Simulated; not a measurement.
Level of theory: DFT PBE, scalar-relativistic, plane waves, PAW. All cells share a 420 eV cutoff and Γ-centred k meshes spaced about 0.3 Å⁻¹ or finer (0.25 for metals, 2π included). No spin polarisation in the final relaxations.

All energies are static (0 K, no zero-point motion). All come from trial cells, and lower structures may exist.

Task: Which of these relaxed structures of NaAg2 is the lowest in energy?
A.

```
Na Ag
1.0
     4.90512    0.00000    0.00000
    -2.45256    4.24796    0.00000
     0.00000    0.00000    2.88290
Na Ag
1 2
Cartesian
  0.0000 0.0000 1.4414
  2.4526 1.4160 2.5002
  0.0000 2.8320 0.3827
```

B.

```
Na Ag
1.0
     0.00000    4.01054    4.01054
     4.01054    0.00000    4.01054
     4.01054    4.01054    0.00000
Na Ag
2 4
Direct
  0.75000 0.75000 0.75000
  0.50000 0.50000 0.50000
  0.12500 0.12500 0.12500
  0.62500 0.12500 0.12500
  0.12500 0.62500 0.12500
  0.12500 0.12500 0.62500
```

C.

```
Na Ag
1.0
    -1.77850    1.77850    5.06013
     1.77850   -1.77850    5.06013
     1.77850    1.77850   -5.06013
Na Ag
1 2
Direct
  0.00000 0.00000 0.00000
  0.31408 0.31408 0.00000
  0.68592 0.68592 0.00000
```

D.

```
Na Ag
1.0
     3.07839    0.00000    0.00000
     0.00000    3.07839    0.00000
     0.00000    0.00000   13.00233
Na Ag
2 4
Cartesian
  1.5392 1.5392 4.2016
  1.5392 1.5392 8.8007
  0.0000 0.0000 11.1023
  0.0000 0.0000 1.9001
  0.0000 0.0000 6.5012
  1.5392 1.5392 0.0000
```

Result: B. It has the cubic Laves (C15) type, space group Fd-3m (No. 227); the next, A, with space group P-3m1 (No. 164), lies 99 meV/atom higher. Counting all near atoms (those within 1.25 times the shortest distance at each site; a plus sign parts nearer from farther groups), the lowest has Na 16, Ag 6+6 and the next has Na 8+6, Ag 8+6.

For metals, differences of a few meV/atom aren't resolved. Cells relaxed within their symmetry can be saddle points. The Fd-3m cell has the structure into which a cell as deposited in COD relaxes. Some types were kept out of the candidates beforehand, so the set may lack a known form.

Cost: 10 of the runs behind this (PBE cell relaxation; inputs of 3 to 6 atoms) needed 18 s to 3.4 min of wall time each (median 79 s), on one thread of Arm Neoverse N1. Launch command: `dft run input.yaml --threads 1 --pin off --max-ram 2560MiB --backend cpu --events-out ev --progress --plain --runs-dir out`. The hosts were shared, and the program was a development build.
